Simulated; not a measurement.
# Relaxation of Na₂Te

Level of theory: DFT PBEsol, scalar-relativistic, plane waves, PAW. (420 eV cutoff, 6×6×4 k-mesh, Gaussian smearing of 0.02 eV, no spin polarisation)

What was changed: uniaxial strain along c, with a, b and atoms relaxed: -4.5 %.

Command:

```bash
dft run input.yaml --threads 1 --pin off --max-ram 2560MiB --backend cpu --events-out ev --progress --plain --runs-dir out
```

Input:

```yaml
crystal:
  lattice:
    - [3.6635119015, 3.6635119015, 0.0]
    - [-3.6635119015, 3.6635119015, 0.0]
    - [0.0, 0.0, 6.9194637646]
  atoms:
    - { symbol: Na, position: [0.0, 0.5, 0.75] }
    - { symbol: Na, position: [0.5, 0.0, 0.75] }
    - { symbol: Na, position: [0.5, 0.0, 0.25] }
    - { symbol: Na, position: [0.0, 0.5, 0.25] }
    - { symbol: Te, position: [0.0, 0.0, 0.0] }
    - { symbol: Te, position: [0.5, 0.5, 0.5] }
basis:
  ecutwfc: 420
kpoints:
  mp_grid: { grid: [6, 6, 4] }
hamiltonian:
  xc: pbesol
scf:
  occupations: { method: gaussian, width: 0.02 }
output:
  forces: true
  stress: true
  eigenvalues: true
  write_density: true
  write_potential: true
  elf: true
  volumetric_format: npy
relax:
  adjacent_minimum: "off"
  f_tol: 0.008
  max_steps: 40
  cell: { stress_tol: 0.015, fix: [c, angles] }
```

F is the free energy. Steps run on the plane waves of an earlier cell, but the last one, and at times one on the way, on a freshly chosen basis, so a repeated geometry can differ a little in energy. The held parts of the cell keep their stress, so P needn't end at zero.

Steps:

```json
{"step": "1", "F − F(1) (eV)": "0.0000", "largest force component (eV/Å)": "0.000", "V (Å³/atom)": "30.956", "P (GPa)": "0.49"}
{"step": "2", "F − F(1) (eV)": "-0.0002", "largest force component (eV/Å)": "0.000", "V (Å³/atom)": "31.028", "P (GPa)": "0.44"}
{"step": "3", "F − F(1) (eV)": "-0.0002", "largest force component (eV/Å)": "0.000", "V (Å³/atom)": "31.074", "P (GPa)": "0.40"}
{"step": "4", "F − F(1) (eV)": "-0.0002", "largest force component (eV/Å)": "0.000", "V (Å³/atom)": "31.074", "P (GPa)": "0.40"}
```

Relaxed structure:

```cif
data_structure
_symmetry_space_group_name_H-M 'P 1'
_symmetry_Int_Tables_number 1
_cell_length_a 5.1909
_cell_length_b 5.1909
_cell_length_c 6.9195
_cell_angle_alpha 90.000
_cell_angle_beta 90.000
_cell_angle_gamma 90.000
_cell_volume 186.45
loop_
_atom_site_label
_atom_site_type_symbol
_atom_site_fract_x
_atom_site_fract_y
_atom_site_fract_z
_atom_site_occupancy
Na1 Na 0.00000 0.50000 0.75000 1
Na2 Na 0.50000 0.00000 0.75000 1
Na3 Na 0.50000 0.00000 0.25000 1
Na4 Na 0.00000 0.50000 0.25000 1
Te1 Te 0.00000 0.00000 0.00000 1
Te2 Te 0.50000 0.50000 0.50000 1
```

The structure is tetragonal, space group I4/mmm (No. 139). Conventional cell: a = 5.191 Å, b = 5.191 Å, c = 6.919 Å, α = 90.00°, β = 90.00°, γ = 90.00°. Na (site symmetry -4m2) is surrounded by 4 Te at 3.12 Å and 2 Na at 3.46 Å. Around Te (site symmetry 4/mmm) lie 8 Na at 3.12 Å.

The run converged. The run took 24 s on 1 thread of Intel(R) Xeon(R) Platinum 8488C (Sapphire Rapids), with other jobs on the host, peak memory 0.54 GiB.